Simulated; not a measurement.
**Response of AgBr to small distortions**

```xyz
2
Lattice="0.0000 2.8861 2.8861 2.8861 0.0000 2.8861 2.8861 2.8861 0.0000" Properties=species:S:1:pos:R:3 pbc="T T T"
Ag    2.8861    2.8861    2.8861
Br    0.0000    0.0000    0.0000
```

Atoms are numbered in the order listed.

The cell is COD entry 9011682, as deposited and not checked against the literature; nothing was relaxed.

Method: DFT, PBE, all-electron LAPW, scalar-relativistic.

The runs use a Γ-centred 7×7×7 k mesh, Fermi–Dirac smearing of 0.03 eV, basis error target 0.5 meV/atom, no spin polarisation.

The unchanged cell is at 1.52 GPa, so energy changes include a term −P ΔV where the volume moves.

Semilocal functionals give too small gaps.

x, y and z are the Cartesian axes of the cell as listed; fractional coordinates follow a strain, and an engineering shear is twice the off-diagonal strain component.

Task: With this change (x and y strained by -2 %, z held), what becomes of the energy and stress and gap?

Result: Energy change +16 meV/atom; stress change (xx, yy, zz, yz, xz, xy) 2.44, 2.44, 1.54, 0.00, 0.00, 0.00 GPa, compression positive; gap on the k mesh 0.75 → 0.69 eV.

With xy engineering shear strain of -1 %: energy change under 1 meV/atom; stress change (xx, yy, zz, yz, xz, xy) 0.00, 0.00, 0.00, 0.00, 0.00, 0.07 GPa, compression positive; gap on the k mesh 0.75 → 0.74 eV.

Task: With this change (atom 2 (Br) moved by (0.0566, 0.0566, 0.0000) Å), what becomes of the energy and stress and forces and gap?

Result: Energy change +2 meV/atom; stress change (xx, yy, zz, yz, xz, xy) 0.14, 0.14, 0.00, 0.00, 0.00, -0.04 GPa, compression positive; change of the force on Br2 (-0.062, -0.062, 0.000) eV/Å; gap on the k mesh 0.75 → 0.75 eV.

Task: With this change (equal xy, yz and zx engineering shear strains of -2 %), what becomes of the energy and stress and gap?

Result: Energy change under 1 meV/atom; stress change (xx, yy, zz, yz, xz, xy) 0.00, 0.00, 0.00, 0.13, 0.13, 0.13 GPa, compression positive; gap on the k mesh 0.75 → 0.73 eV.

With equal xy, yz and zx engineering shear strains of +1 %: energy change under 1 meV/atom; stress change (xx, yy, zz, yz, xz, xy) 0.00, 0.00, 0.00, -0.07, -0.07, -0.07 GPa, compression positive; gap on the k mesh 0.75 → 0.74 eV.

With equal xy, yz and zx engineering shear strains of +3 %: energy change +2 meV/atom; stress change (xx, yy, zz, yz, xz, xy) 0.00, 0.00, 0.00, -0.22, -0.22, -0.22 GPa, compression positive; gap on the k mesh 0.75 → 0.72 eV.

Task: With this change (equal xy, yz and zx engineering shear strains of -3 %), what becomes of the energy and stress and gap?

Result: Energy change +2 meV/atom; stress change (xx, yy, zz, yz, xz, xy) 0.00, 0.00, 0.00, 0.20, 0.20, 0.20 GPa, compression positive; gap on the k mesh 0.75 → 0.72 eV.

Task: With this change (equal xy, yz and zx engineering shear strains of -1 %), what becomes of the energy and stress and gap?

Result: Energy change under 1 meV/atom; stress change (xx, yy, zz, yz, xz, xy) 0.00, 0.00, 0.00, 0.07, 0.07, 0.07 GPa, compression positive; gap on the k mesh 0.75 → 0.74 eV.

Task: With this change (equal xy, yz and zx engineering shear strains of +2 %), what becomes of the energy and stress and gap?

Result: Energy change under 1 meV/atom; stress change (xx, yy, zz, yz, xz, xy) 0.00, 0.00, 0.00, -0.14, -0.14, -0.14 GPa, compression positive; gap on the k mesh 0.75 → 0.73 eV.

Task: What force constant does this one finite step give for Br2 along its displacement (all its periodic images move with it)?

Result: k = −ΔF·u/|u|² = 1.10 eV/Å², so the force pulls the atom back.

Run times: 10 timed runs behind this (inputs of 2 atoms) took 5.8 to 15 s of wall time each (median 13 s), on one thread of Intel Xeon 6975P-C (Granite Rapids) or Intel Xeon Platinum 8375C (Ice Lake), where recorded. Launch command of the longest: `dft run input.yaml --threads 1 --pin off --max-ram 3072MiB --backend cpu --events-out ev --progress --plain --runs-dir out`. Some hosts were shared, so the times are rough. The program was a development build.
